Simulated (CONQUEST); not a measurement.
Runs of CONQUEST 1.3 on PbO (Litharge). Symmetry: P4/nmm, No. 129, tetragonal system. The conventional cell has a = 3.990 Å, b = 3.990 Å, c = 5.010 Å, α = 90.00°, β = 90.00°, γ = 90.00°. Pb (site symmetry 4mm) has 4 O at 2.33 Å as nearest neighbours. O (site symmetry -4m2) has 4 Pb at 2.33 Å as nearest neighbours. 

```csv
task,level,potentials or basis,spin,cell,k mesh,smearing,SCF tolerance,optimiser,max steps of the ions,other keys,gap on the mesh (eV),pressure (GPa),largest force (eV/Å)
density of states,LDA,"PseudoDojo NC LDA, DZP, grid cutoff 150 Ha",off,volume scaled by 0.96,6 × 6 × 5,fermi-dirac 0.05 eV,1e-06,-,-,-,1.03,-,-
single point,revPBE+D2,"PseudoDojo NC PBE, DZP, grid cutoff 150 Ha",off,as given,5 × 5 × 4,methfessel-paxton of order 1 0.1 eV,1e-06,-,-,-,(a),7.4,0.56
single point,LDA,"PseudoDojo NC LDA, DZP, grid cutoff 120 Ha","collinear, antiferromagnetic start",edges of the box strained at random at fixed volume,5 × 5 × 4,methfessel-paxton of order 1 0.1 eV,1e-06,-,-,-,1.58,-0.9,0.24
relaxation of the atoms,LDA-GTH,"PseudoDojo NC LDA, DZP, grid cutoff 150 Ha",off,atoms relaxed,4 × 4 × 4,fermi-dirac 0.05 eV,1e-07,sqnm,30,-,1.16,-0.3,0.05
single point,PBEsol,"PseudoDojo NC PBE, DZP, grid cutoff 100 Ha",off,as given,5 × 5 × 4,methfessel-paxton of order 2 0.05 eV,1e-06,-,-,-,(b),2.4,0.09
density of states,revPBE,"PseudoDojo NC PBE, SZP, grid cutoff 120 Ha",off,"atoms moved at random, drawn with an rms of 0.1 Å",6 × 6 × 5,fermi-dirac 0.027 eV,1e-06,-,-,SC.AbsResidual = T; SC.LinearMixingFactor = 0.3,1.30,-,-
```

Problem. Estimate the missing entries.

Solution. (a) 1.64; (b) 1.54.

Caveats: spin-orbit coupling is left out, which as a rule narrows the gap of such compounds by several tenths of an eV; the basis of atomic orbitals isn't converged, which shifts pressures, moduli and gaps; an odd mesh through Γ misses points on the zone boundary, where band edges often lie (some runs); the potentials were made for another functional, which shifts forces and pressure (some runs); the atomic basis is small (some runs).

A k mesh can miss the band edges, and the runs leave out spin-orbit coupling on Pb.

Time and hardware: 6 timed runs behind this needed 33 s to 6 min of wall time each (median 44 s), on one thread of Intel Xeon Platinum 8488C (Sapphire Rapids). Among them: PBEsol single point, 33 s; revPBE+D2 single point, 45 s; LDA single point, 64 s; LDA-GTH relaxation, 6 min. Launch command of the longest: `OMP_NUM_THREADS=1 Conquest`. Each time covers all that its run computed. The hosts were shared, so the times are rough.
